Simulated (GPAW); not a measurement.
Runs of GPAW 26.7.0 on TiCo3. The structure is cubic, space group Pm-3m (No. 221). The conventional cell has a = 3.571 Å, b = 3.571 Å, c = 3.571 Å, α = 90.00°, β = 90.00°, γ = 90.00°. Co (site symmetry 4/mmm) has 8 Co at 2.53 Å and 4 Ti at 2.53 Å as nearest neighbours. Around Ti (site symmetry m-3m) lie 12 Co at 2.53 Å. 

| task | level | cell | k mesh | band path | band points | optimizer | fmax | max steps | gap on the mesh (eV) | pressure (GPa) | moment (μB) | relaxed volume (Å³/atom) |
| --- | --- | --- | --- | --- | --- | --- | --- | --- | --- | --- | --- | --- |
| band structure | PBEsol | as given | 6 × 6 × 6 | GXMGRX,MR | 80 | - | - | - | - | -3.5 | (c) | - |
| relaxation of cell and atoms | PBEsol | relaxed | 6 × 6 × 6 | - | - | BFGS | 0.02 eV/Å | 60 | none | 0.0 | 2.51 | 11.19 |
| relaxation of cell and atoms | PBEsol+D4 | relaxed | 6 × 6 × 6 | - | - | BFGS | 0.02 eV/Å | 60 | none | 0.0 | 2.37 | (b) |
| single point | PBEsol | as given | 8 × 8 × 8 | - | - | - | - | - | none | -3.7 | (a) | - |

Alike in all rows: potentials or basis PAW data sets generated in the run's folder for this functional, pw; spin collinear, ferromagnetic start; cutoff (eV) 600; smearing fermi-dirac 0.05 eV.

Question: Estimate the missing entries.

Answer: (a) 2.49; (b) 11.03; (c) 2.59.

Caveats: each step starts from the last one's moments, so a moment once lost doesn't come back (some runs); the real-space grid changes only in steps as the cell moves (some runs); pairwise dispersion overbinds metals, which lowers pressure and volume (some runs).

A k mesh can miss the band edges.

A gap of «none» marks a metal or a gap under the smearing width.

Not every run made on this cell is shown here.

Wall-clock times with 4 atoms in the input: PBEsol single point, 1.7 min; PBEsol+D4 cell relaxation, 2.7 min; PBEsol cell relaxation, 2.8 min; PBEsol band structure, 3.3 min. They ran on one thread of Arm Neoverse V2. This isn't a like-for-like benchmark. The hosts were shared with other jobs, which can slow a run.
